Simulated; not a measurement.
Input of a run:

File input.yaml:

```yaml
crystal:
  lattice:
    - [-2.1125, 2.1125, 4.9185]
    - [2.1125, -2.1125, 4.9185]
    - [2.1125, 2.1125, -4.9185]
  atoms:
    - { symbol: Ru, position: [0.25, 0.75, 0.5] }
    - { symbol: Ru, position: [0.75, 0.25, 0.5] }
    - { symbol: "Y", position: [0.0, 0.0, 0.0] }
    - { symbol: Ge, position: [0.629, 0.629, 0.0] }
    - { symbol: Ge, position: [0.371, 0.371, 0.0] }
hamiltonian:
  xc: pbe
  pseudopotentials: { kind: paw }
kpoints:
  mp_grid: { grid: [9, 9, 9] }
scf:
  occupations: { method: fermi_dirac, width: 0.05 }
output:
  forces: true
  stress: true
  eigenvalues: true
```

Potentials or basis: built-in PAW.

Launch:

```console
$ dft run input.yaml --threads 2 --pin off --max-ram 5120MiB --backend cpu --events-out ev --progress --plain --runs-dir out
```

Task: What does it give for the pressure?

Result: 3.3 GPa.

Task: Predict the band gap on the k mesh.

Result: None (metal or under the smearing width).

Task: Predict the largest force.

Result: 0.014 eV/Å.

Forces on the atoms (eV/Å):
```
Ru   0.000  0.000  0.000
Ru   0.000  0.000  0.000
Y    0.000  0.000  0.000
Ge   0.000  0.000 -0.014
Ge   0.000  0.000  0.014
```

Cost: the PBE single point behind this (5 atoms in its input) took 5.1 s of wall time on 2 threads of Intel Xeon Platinum 8488C (Sapphire Rapids), with a peak memory of 0.6 GiB. The host was shared, so the time is rough. The program was a development build.
